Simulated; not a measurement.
ScF3 under changes of volume

One of the cells (16.150 Å³/atom); the others are scaled copies at fixed shape and fractional positions:

```
CELL_PARAMETERS angstrom
4.01245 0.00000 0.00000
0.00000 4.01245 0.00000
0.00000 0.00000 4.01245
ATOMIC_POSITIONS crystal
Sc 0.00000 0.00000 0.00000
F 0.00000 0.00000 0.50000
F 0.00000 0.50000 0.00000
F 0.50000 0.00000 0.00000
```

| Quantity | Value |
| --- | --- |
| Program | unnamed code |
| Functional | rPW86-PBE |
| Dispersion | rVV10 |
| Potentials or basis | built-in PAW |
| Cutoff | 420 eV (not typed: the program's choice for these potentials) |
| k mesh | 7 × 7 × 7 |
| Occupations | fermi-dirac, width 0.05 eV |
| Spin | no spin polarisation |

| volume (Å³/atom) | energy over the lowest point (meV/atom) | pressure (GPa) | gap on the mesh (eV) |
| --- | --- | --- | --- |
| 15.181 | 49.73 | 11.2 | 6.67 |
| 15.504 | 29.99 | 8.4 | 6.56 |
| 15.827 | 15.76 | 5.8 | 6.45 |
| 16.150 | ? | ? | ? |
| 16.473 | 1.20 | 1.5 | 6.24 |
| 16.796 | 0.00 | -0.3 | 6.14 |
| 17.119 | 2.48 | -2.0 | 6.03 |

Question: What does the run at 16.150 Å³/atom give?

Answer: Energy over the lowest point 6.30 meV/atom; pressure 3.6 GPa; gap on the mesh 6.35 eV.

Worked out: A Birch-Murnaghan fit of order 3 (a polynomial in V^(-2/3)) to the other rows has its minimum at 16.73 Å³/atom with B0 = V·E''(V) = 93 GPa and B' = 4.3. It gives 6.27 meV/atom at 16.150 Å³/atom, against the run's 6.30, and -dE/dV = 3.6 GPa, against 3.6. A straight line through the other rows of the gap, of slope -5.3 eV per unit of ln V, gives 6.34 eV, against the run's 6.35.

Energies are extrapolated to zero smearing.

Caveats: odd divisions of the mesh miss points on the zone boundary, where band edges often lie, so the gap on the mesh can be too wide; the PAW data sets come from PBE, with cores solved anew for the run's functional, which leaves a small shift of forces and pressure.

A mesh can miss the band edges.

Run times: 7 timed runs behind this (inputs of 4 atoms) needed 1.4 to 1.9 s of wall time each (median 1.6 s), on 2 threads of Arm Neoverse V1. Launch command: `dft run input.yaml --threads 2 --pin off --max-ram 5120MiB --backend cpu --events-out ev --progress --plain --runs-dir out`. The hosts were shared with other jobs. The program was a development build.
